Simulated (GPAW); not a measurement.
# AlRh (Pm-3m) in GPAW: notebook, part 2 of 2

GPAW 26.7.0. The steps go on from the part before.

## Step 3: Band structure, revPBE

The input, run.py:

```python
from ase import Atoms
from ase.dft.bandgap import bandgap
from ase.io import write
from ase.units import GPa
from gpaw import GPAW, PW

atoms = Atoms(['Rh', 'Al'],
              cell=[[2.97732247, 0.0, 0.0],
                    [0.0, 2.97732247, 0.0],
                    [0.0, 0.0, 2.97732247]],
              scaled_positions=[[0.5, 0.5, 0.5],
                                [0.0, 0.0, 0.0]],
              pbc=True)

calc = GPAW(mode=PW(600),
            xc='revPBE',
            kpts={'size': (9, 9, 9), 'gamma': True},
            occupations={'name': 'fermi-dirac', 'width': 0.05},
            nbands=19,
            convergence={'density': 1e-05, 'energy': 1e-05},
            maxiter=150,
            txt='gpaw.txt')
atoms.calc = calc
energy = atoms.get_potential_energy()
forces = atoms.get_forces()
stress = atoms.get_stress()
calc.write('gs.gpw')
write('result.traj', atoms)
print(f'Energy: {energy:.6f} eV')
print('Forces (eV/A):')
print(forces.round(4))
print('Stress (GPa):', (stress / GPa).round(3))
print('Fermi level:', round(calc.get_fermi_level(), 4), 'eV')
print(f'Gap: {bandgap(calc)[0]:.4f} eV, direct: {bandgap(calc, direct=True)[0]:.4f} eV')

path = atoms.cell.bandpath('GXMGRX,MR', npoints=100, eps=1e-4)
bs_calc = calc.fixed_density(kpts=path, symmetry='off', nbands=28,
                             convergence={'bands': 'CBM+6.0', 'eigenstates': 1e-6}, txt='bands.txt')
bs = bs_calc.band_structure()
bs.write('bs.json')
print(f'Gap on the path: {bandgap(bs_calc)[0]:.4f} eV')
```

Potentials or basis: the program's PAW data sets (release 1.2.1) made for this functional, pw.

Command:

```console
$ OMP_NUM_THREADS=1 python run.py
```

gpaw.txt:

```text
__  _  _
 | _ |_)|_||  |
 |__||  | ||/\| - 26.7.0

Input parameters:
  mode=PW(ecut=600.0),
  convergence={'density': 1e-05, 'energy': 1e-05},
  kpts=MonkhorstPack(size=(9, 9, 9), gamma=True),
  maxiter=150,
  nbands=19,
  occupations=Occupations(name='fermi-dirac', width=0.05),
  xc=XC(name='revPBE')

Diagonalizing LCAO Hamiltonian
Converting LCAO to pw mode
   .------.
  /|      |
 * |      |
 | |  Rh  |
 | .------.
 |/      /
 Al-----*

Atoms  # Å, Bohr magnetons
|   | symbol |        x |        y |        z |    initial magnetic moments |
|---|--------|----------|----------|----------|-----------------------------|
| 0 |     Rh | 1.488661 | 1.488661 | 1.488661 | ( 0.0000,  0.0000,  0.0000) |
| 1 |     Al | 0.000000 | 0.000000 | 0.000000 | ( 0.0000,  0.0000,  0.0000) |

Unit cell  # Å
| periodic |        x |        y |        z |  lengths |    angles |
|----------|----------|----------|----------|----------|-----------|
|      yes | 2.977322 | 0.000000 | 0.000000 | 2.977322 | 90.000000 |
|      yes | 0.000000 | 2.977322 | 0.000000 | 2.977322 | 90.000000 |
|      yes | 0.000000 | 0.000000 | 2.977322 | 2.977322 | 90.000000 |

Number of symmetries: 48
Symmetry operations  # r_c * U_cc + t_c -> r_c
|    | kind |            matrix            |
|----|------|------------------------------|
|  0 |  E   |  1, 0, 0,  0, 1, 0,  0, 0, 1 |
|  1 |  σ   |  1, 0, 0,  0, 1, 0,  0, 0,-1 |
|  2 |  σ   |  1, 0, 0,  0, 0, 1,  0, 1, 0 |
|  3 |  C4  |  1, 0, 0,  0, 0, 1,  0,-1, 0 |
|  4 |  C4  |  1, 0, 0,  0, 0,-1,  0, 1, 0 |
|  5 |  σ   |  1, 0, 0,  0, 0,-1,  0,-1, 0 |
|  6 |  σ   |  1, 0, 0,  0,-1, 0,  0, 0, 1 |
|  7 |  C2  |  1, 0, 0,  0,-1, 0,  0, 0,-1 |
|  8 |  σ   |  0, 1, 0,  1, 0, 0,  0, 0, 1 |
|  9 |  C2  |  0, 1, 0,  1, 0, 0,  0, 0,-1 |
| 10 |  C3  |  0, 1, 0,  0, 0, 1,  1, 0, 0 |
| 11 |  S6  |  0, 1, 0,  0, 0, 1, -1, 0, 0 |
| 12 |  S6  |  0, 1, 0,  0, 0,-1,  1, 0, 0 |
| 13 |  C3  |  0, 1, 0,  0, 0,-1, -1, 0, 0 |
| 14 |  C4  |  0, 1, 0, -1, 0, 0,  0, 0, 1 |
| 15 |  S4  |  0, 1, 0, -1, 0, 0,  0, 0,-1 |
| 16 |  C3  |  0, 0, 1,  1, 0, 0,  0, 1, 0 |
| 17 |  S6  |  0, 0, 1,  1, 0, 0,  0,-1, 0 |
| 18 |  σ   |  0, 0, 1,  0, 1, 0,  1, 0, 0 |
| 19 |  C4  |  0, 0, 1,  0, 1, 0, -1, 0, 0 |
| 20 |  C2  |  0, 0, 1,  0,-1, 0,  1, 0, 0 |
| 21 |  S4  |  0, 0, 1,  0,-1, 0, -1, 0, 0 |
| 22 |  S6  |  0, 0, 1, -1, 0, 0,  0, 1, 0 |
| 23 |  C3  |  0, 0, 1, -1, 0, 0,  0,-1, 0 |
| 24 |  S6  |  0, 0,-1,  1, 0, 0,  0, 1, 0 |
| 25 |  C3  |  0, 0,-1,  1, 0, 0,  0,-1, 0 |
| 26 |  C4  |  0, 0,-1,  0, 1, 0,  1, 0, 0 |
| 27 |  σ   |  0, 0,-1,  0, 1, 0, -1, 0, 0 |
[... 99 lines left out ...]
    compensation charges:
      type: gauss
      rc: 0.34  # [Å]
      lmax: 2
    cutoffs:
      filter: 1.91  # [Å]
      core: 2.36  # [Å]
    projectors
    | kind |    occ | energy [eV] | rcut [Å] |
    |------|--------|-------------|----------|
    |   3s |  2.000 |      -7.723 |    1.085 |
    |   3p |  1.000 |      -2.699 |    1.085 |
    |    s |        |      19.489 |    1.085 |
    |    p |        |      24.513 |    1.085 |
    |    d |        |       0.000 |    1.085 |

    Using partial waves for Al as LCAO basis

Reference energy: -136746.243598  # eV

eigensolver:
  PPCG
  Converge bands: occupied
  niter=2

density mixing:
  MSR1-Mixer
  Pratt-step length: 0.05
  Maximum mixing coefficient: 0.75
  Old densities: 10
  SVD Regularization: 0.005
  Good broyden scale: 1.0
  Trust region scale: 1.0
  Backstep threshold: 4.0
  History deletion threshold: 6.0
  Fourier metric: weight=20.0, sigma=0.015

occupation numbers:
  Fermi-Dirac:
    width: 0.0500  # eV

poisson solver:
  ecut: 4800.0  # eV

xc functional:
  name: revPBE with 2 nearest neighbor stencil

convergence criteria:
- Maximum integral of absolute [dens]ity change: 1e-05 electrons / valence electron
- Maximum [total energy] change in last 3 cyles: 1e-05 eV / valence electron
- Maximum integral of absolute [eigenst]ate change: 4e-08 eV^2 / valence electron
maximum number of iterations: 150

SCF iterations
|iter     | |      energy | eigst |  dens |
|---------|-|-------------|-------|-------|
|iter:   1| |  -12.976640 | +0.45 |       |
|iter:   2| |  -12.771714 | -2.41 | -1.03 |
|iter:   3| |  -12.389193 | -1.93 | -1.11 |
|iter:   4| |  -12.382186 | -2.96 | -1.64 |
|iter:   5| |  -12.382522 | -2.85 | -1.88 |
|iter:   6| |  -12.382826 | -4.74 | -2.83 |
|iter:   7| |  -12.382926 | -4.94 | -3.18 |
|iter:   8| |  -12.382927c| -7.17 | -4.13 |
|iter:   9| |  -12.382927c| -7.54c| -4.42 |
|iter:  10| |  -12.382927c| -8.38c| -5.92c|

Converged in 10 steps
Energy contributions relative to reference atoms: (reference = -136746.243598)

Energy contributions:
  Kinetic:           6.766298
  Coulomb:          -6.148246
  Zero:             -0.019196
  External:          0.000000
  Xc:              -12.980538
  Entropy:          -0.002492
  Spinorbit:         0.000000
  ----------------------------
  Free energy:     -12.384174
  Extrapolated:    -12.382927

dipole moment: (-5.071409, -5.071409, -5.071409)  # |e|*Ang

Fermi level: 11.116
Eigenvalues  # (at kpt = [0.000, 0.000, 0.000])
| band index |      eig [eV] | occ [0-2] |
|------------|---------------|-----------|
|          0 |       -35.563 |     2.000 |
|          1 |       -35.563 |     2.000 |
|          2 |       -35.563 |     2.000 |
|          3 |         0.340 |     2.000 |
|          4 |         6.231 |     2.000 |
|          5 |         6.231 |     2.000 |
[... 9 lines left out ...]
|         15 |        30.810 |     0.000 |
|         16 |        30.810 |     0.000 |
|        ... |               |           |
|         18 |        31.883 |     0.000 |

No gap
No difference between direct/indirect transitions

Forces  # eV/Ang
|       x |       y |       z |
|---------|---------|---------|
| 0.00000 | 0.00000 | 0.00000 |  # Rh   0
| 0.00000 | 0.00000 | 0.00000 |  # Al   1

Stress tensor  # eV/Ang^3
|         x |         y |         z |
|-----------|-----------|-----------|
| -0.059433 |  0.000000 |  0.000000 |
|  0.000000 | -0.059433 |  0.000000 |
|  0.000000 |  0.000000 | -0.059433 |

# Writing to gs.gpw (mode='')
```

stdout:

```text
Energy: -12.382927 eV
Forces (eV/A):
[[0. 0. 0.]
 [0. 0. 0.]]
Stress (GPa): [-9.522 -9.522 -9.522  0.     0.     0.   ]
Fermi level: 11.1163 eV
Gap: 0.0000 eV, direct: 0.0000 eV
Gap on the path: 0.0000 eV
```

Hardware: 1 thread of Arm Neoverse V1, shared host.

What came out:

* Free energy: -12.3842 eV
* Pressure: 9.5 GPa
* Band gap along the path: none (metal or under the smearing width)

Levels at the corners of the path, in eV from the Fermi level:
| point | band 7 | band 8 | band 9 | band 10 | band 11 | band 12 |
| --- | --- | --- | --- | --- | --- | --- |
| Γ | -1.63 | -1.63 | -1.63 | 5.15 | 5.15 | 5.15 |
| X | -3.13 | -3.13 | -1.42 | 0.36 | 6.70 | 10.15 |
| M | -2.77 | -2.46 | -2.46 | -0.48 | 3.58 | 4.49 |
| Γ | -1.63 | -1.63 | -1.63 | 5.15 | 5.15 | 5.15 |
| R | -0.40 | -0.40 | 1.89 | 2.94 | 2.94 | 2.94 |
| X | -3.13 | -3.13 | -1.42 | 0.36 | 6.70 | 10.15 |
| M | -2.77 | -2.46 | -2.46 | -0.48 | 3.58 | 4.49 |
| R | -0.40 | -0.40 | 1.89 | 2.94 | 2.94 | 2.94 |

## Step 4: Band structure, BLYP

Edit run.py of step 3 so:

```diff
@@ -4,3 +4,5 @@
 from ase.units import GPa
-from gpaw import GPAW, PW
+from gpaw import GPAW, PW, setup_paths
+
+setup_paths.insert(0, '.')
 
@@ -15,3 +17,3 @@
 calc = GPAW(mode=PW(600),
-            xc='revPBE',
+            xc='BLYP',
             kpts={'size': (9, 9, 9), 'gamma': True},
@@ -20,2 +22,3 @@
             convergence={'density': 1e-05, 'energy': 1e-05},
+            eigensolver='davidson',
             maxiter=150,
```

Potentials or basis: PAW data sets generated in the run's folder for this functional, pw.

Command:

```console
$ gpaw-setup -f BLYP Al Rh
$ OMP_NUM_THREADS=1 python run.py
```

Hardware: 1 thread of Arm Neoverse V1, shared host.

The run converged. Its results:

```yaml
Free_energy: -10.9104 eV
Pressure: 12.8 GPa
Band_gap_along_the_path: none (metal or under the smearing width)
```

Levels at the corners of the path, in eV from the Fermi level:
| point | band 6 | band 7 | band 8 | band 9 | band 10 | band 11 | band 12 |
| --- | --- | --- | --- | --- | --- | --- | --- |
| Γ | -4.86 | -1.69 | -1.69 | -1.69 | 5.09 | 5.09 | 5.09 |
| X | -4.18 | -3.18 | -3.18 | -1.48 | 0.33 | 6.90 | 10.12 |
| M | -2.82 | -2.82 | -2.35 | -2.35 | -0.50 | 3.52 | 4.39 |
| Γ | -4.86 | -1.69 | -1.69 | -1.69 | 5.09 | 5.09 | 5.09 |
| R | -5.81 | -0.43 | -0.43 | 1.63 | 3.03 | 3.03 | 3.03 |
| X | -4.18 | -3.18 | -3.18 | -1.48 | 0.33 | 6.90 | 10.12 |
| M | -2.82 | -2.82 | -2.35 | -2.35 | -0.50 | 3.52 | 4.39 |
| R | -5.81 | -0.43 | -0.43 | 1.63 | 3.03 | 3.03 | 3.03 |

## Step 5: Band structure, r2SCAN

Edit run.py of step 4 so:

```diff
@@ -1,19 +1,10 @@
-from ase import Atoms
 from ase.dft.bandgap import bandgap
-from ase.io import write
+from ase.io import read, write
 from ase.units import GPa
-from gpaw import GPAW, PW, setup_paths
+from gpaw import GPAW, PW
 
-setup_paths.insert(0, '.')
-
-atoms = Atoms(['Rh', 'Al'],
-              cell=[[2.97732247, 0.0, 0.0],
-                    [0.0, 2.97732247, 0.0],
-                    [0.0, 0.0, 2.97732247]],
-              scaled_positions=[[0.5, 0.5, 0.5],
-                                [0.0, 0.0, 0.0]],
-              pbc=True)
+atoms = read('AlRh.xyz')
 
 calc = GPAW(mode=PW(600),
-            xc='BLYP',
+            xc='MGGA_X_R2SCAN+MGGA_C_R2SCAN',
             kpts={'size': (9, 9, 9), 'gamma': True},
@@ -22,3 +13,2 @@
             convergence={'density': 1e-05, 'energy': 1e-05},
-            eigensolver='davidson',
             maxiter=150,
```

The input, AlRh.xyz:

```xyz
2
Lattice="2.9773224700 0.0000000000 0.0000000000 0.0000000000 2.9773224700 0.0000000000 0.0000000000 0.0000000000 2.9773224700" Properties=species:S:1:pos:R:3 pbc="T T T"
Rh     1.4886612350      1.4886612350      1.4886612350
Al     0.0000000000      0.0000000000      0.0000000000
```

Potentials or basis: GPAW PAW data sets (gpaw-data 1.2.1), pw.

Command:

```console
$ OMP_NUM_THREADS=1 python run.py
```

The run converged. Its results:

* Free energy: -28.7332 eV
* Pressure: 2.6 GPa
* Band gap along the path: none (metal or under the smearing width)

Levels at the corners of the path, in eV from the Fermi level:
```
point  band 6  band 7  band 8  band 9  band 10  band 11  band 12
    Γ   -5.12   -1.77   -1.77   -1.77     5.48     5.48     5.48
    X   -4.36   -3.34   -3.34   -1.56     0.40     7.00    10.68
    M   -2.98   -2.98   -2.66   -2.66    -0.47     3.78     4.83
    Γ   -5.12   -1.77   -1.77   -1.77     5.48     5.48     5.48
    R   -6.19   -0.39   -0.39    2.36     3.06     3.06     3.06
    X   -4.36   -3.34   -3.34   -1.56     0.40     7.00    10.68
    M   -2.98   -2.98   -2.66   -2.66    -0.47     3.78     4.83
    R   -6.19   -0.39   -0.39    2.36     3.06     3.06     3.06
```

Caveat: the PAW data sets were made with another functional, which shifts forces and pressure a little.

## Step 6: The runs side by side

| level | potentials or basis | eigensolver | pressure (GPa) |
| --- | --- | --- | --- |
| RPBE | the program's PAW data sets (release 1.2.1) made for this functional, pw | - | 10.5 |
| revPBE | the program's PAW data sets (release 1.2.1) made for this functional, pw | - | 9.5 |
| BLYP | PAW data sets generated in the run's folder for this functional, pw | davidson | 12.8 |
| r2SCAN | GPAW PAW data sets (gpaw-data 1.2.1), pw | - | 2.6 |

Alike in all rows: task band structure; no spin polarisation; cell as given; k mesh 9 × 9 × 9; cutoff (eV) 600; smearing fermi-dirac 0.05 eV.

Caveats: the PAW data sets were made with another functional, which shifts forces and pressure a little (some runs).

Absolute energies hang on the potentials; compare differences alone.
